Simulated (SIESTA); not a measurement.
The system is SnS.

```
CELL_PARAMETERS angstrom
0.00000 2.90000 2.90000
2.90000 0.00000 2.90000
2.90000 2.90000 0.00000
ATOMIC_POSITIONS crystal
Sn 0.50000 0.50000 0.50000
S 0.00000 0.00000 0.00000
```

Measurements of this composition are mostly on another form, of space group No. 62.

Base run:

| Item | Value |
| --- | --- |
| Program | SIESTA 5.4.2 |
| Functional | LDA |
| Potentials or basis | PseudoDojo 0.4 standard (LDA files) |
| Basis | SZP (energy shift 0.003 Ry) |
| Grid cutoff | 500 Ry |
| Energy shift | 0.003 Ry |
| k mesh | 6 × 6 × 6 |
| Occupations | fermi-dirac, width 0.05 eV |
| Spin | no spin polarisation |

Its results: pressure -1.4 GPa.

Q: The run is repeated on the same cell with these changes: basis from SZP (energy shift 0.003 Ry) to DZP (energy shift 0.003 Ry; two zetas on semicore shells); k mesh from 6 × 6 × 6 to 8 × 8 × 8. What comes out?

A: Pressure -2.4 GPa.

Several settings changed at once, so the effect can't be laid on one alone.

Caveats: the basis of atomic orbitals isn't converged, which shifts pressures, moduli and gaps.

Cost: of two timed runs behind this (inputs of 2 atoms), the shorter needed 22 s of wall time and the longer 24 s, on one thread of Arm Neoverse V2 or Intel Xeon 6975P-C (Granite Rapids). Of these: LDA band structure, 22 s. The hosts were shared with other jobs, which can slow a run.
